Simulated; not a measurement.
## Energy landscape near a Te2Rh structure

Level of theory: DFT PBEsol, scalar-relativistic, plane waves, PAW.

Plane waves to 420 eV, a k mesh through Γ of 12×12×8 on the computed 3-atom cell and Gaussian smearing (0.10 eV); no spin polarisation.

Reference cell:

```
Te Rh
1.0
     3.92000    0.00000    0.00000
    -1.96000    3.39482    0.00000
     0.00000    0.00000    5.41000
Te Rh
2 1
Direct
  0.33333 0.66667 0.25000
  0.66667 0.33333 0.75000
  0.00000 0.00000 0.00000
```

Each variant moves atoms of this cell by the vectors given, if any (Å), and then applies a symmetric strain (tensor components, Cartesian axes). The reference cell isn't relaxed at this level. Energies are per atom at zero smearing, counted from the lowest variant. Pressure is positive in compression.

1. strain (xx yy zz yz xz xy, %) -2.99 -3.43 -2.86 0.50 0.03 -0.24; moves: Te1 (0.185, -0.045, -0.134); Te2 (-0.001, 0.050, -0.143); Rh3 (-0.184, -0.005, 0.277)
2. strain (xx yy zz yz xz xy, %) 5.27 5.27 3.77 0.00 0.00 0.00; moves: Te1 (0.000, 0.000, -0.073); Te2 (0.000, 0.000, 0.073)
3. strain (xx yy zz yz xz xy, %) -3.50 -3.50 -5.00 0.00 0.00 0.00; moves: Te1 (0.000, 0.000, 0.073); Te2 (0.000, 0.000, -0.073)

```
result  ΔE (meV/atom) P (GPa) largest force (eV/Å)
     A           54.1    -8.94                  0.58
     B            0.0    11.11                  0.58
     C          770.0    25.78                 10.88
```

(1) Which variant gave which result?

Results:

(1) A is 2, B is 3, C is 1.

Cost: 3 timed runs behind this (PBEsol single point; inputs of 3 atoms) needed 32 s to 3.2 min of wall time each, on one thread (processor not recorded). Launch command: `dft run input.yaml --threads 1 --pin off --max-ram 1331MiB --backend cpu --events-out ev --progress --plain --runs-dir out`. The program was a development build.
